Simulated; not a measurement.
Start of a relaxation of ZnO2:

```cif
data_structure
_symmetry_space_group_name_H-M 'P 1'
_symmetry_Int_Tables_number 1
_cell_length_a 3.7035
_cell_length_b 3.7035
_cell_length_c 3.7035
_cell_angle_alpha 112.926
_cell_angle_beta 112.926
_cell_angle_gamma 102.763
_cell_volume 38.71
loop_
_atom_site_label
_atom_site_type_symbol
_atom_site_fract_x
_atom_site_fract_y
_atom_site_fract_z
_atom_site_occupancy
Zn1 Zn 0.00000 0.00000 0.00000 1
O1 O 0.32709 0.32709 0.00000 1
O2 O 0.67291 0.67291 0.00000 1
```

Theory: DFT PBE, scalar-relativistic, plane waves, PAW. Cutoff 420 eV, Gaussian smearing, Γ-centred meshes. Cell and atoms relax first on a coarse mesh and then on a converged one. In between, the cell is made exact in the group found at 0.06 Å. The steps can't lower the symmetry of their start. No spin polarisation in the relaxation; trial moments died out in a coarse test.

A guess keeps its type if space group and coordination stay and the shape of the cell changes little (axis ratios within about 15 %, angles within 6°); the volume may change.

Q: Does it keep its structure type, or change into something else?

A: It doesn't keep its type. The symmetry stays I4/mmm (No. 139). The volume per atom grows by 0.8 %, from 12.9 to 13.0 Å³. The shortest distance goes from 1.51 Å (Zn–O) to 1.60 Å (O–O). The ratio c/a of the conventional cell changes by a factor of 2.80. Counting neighbours within 15 % of an atom's shortest distance, the start has O 2, Zn 2 and the end O 1, Zn 8. In detail, at the end around Zn lie 8 O at 2.21 Å; O has 1 O at 1.60 Å and 4 Zn at 2.21 Å.

```cif
data_structure
_symmetry_space_group_name_H-M 'P 1'
_symmetry_Int_Tables_number 1
_cell_length_a 5.0398
_cell_length_b 5.0398
_cell_length_c 5.0398
_cell_angle_alpha 146.407
_cell_angle_beta 146.407
_cell_angle_gamma 48.243
_cell_volume 39.03
loop_
_atom_site_label
_atom_site_type_symbol
_atom_site_fract_x
_atom_site_fract_y
_atom_site_fract_z
_atom_site_occupancy
Zn1 Zn 0.00000 0.00000 0.00000 1
O1 O 0.41286 0.41286 0.00000 1
O2 O 0.58714 0.58714 0.00000 1
```

The last run used a 14×14×14 mesh for its 3-atom cell and Gaussian smearing of 0.02 eV. No dispersion correction is applied, so the spacing and binding between layers, chains or molecules are poorly described. A structure relaxed within its symmetry needn't be a true minimum. Another cell of ZnO2 relaxed alike, in Pa-3 (a Materials Project cell), lies 0.50 eV/atom lower, so this cell isn't the stable form at this level.

Wall times, where recorded: PBE single point (2 runs, 3 atoms), 0.91 to 2.6 s each; PBE cell relaxation (3 runs, 3 to 12 atoms), 25 to 58 s each. They ran on one thread of Intel Xeon 6975P-C (Granite Rapids). Launch command: `dft run input.yaml --threads 1 --pin off --max-ram 2560MiB --backend cpu --events-out ev --progress --plain --runs-dir out`. This isn't a like-for-like benchmark. The hosts were shared with other jobs. The program was a development build.
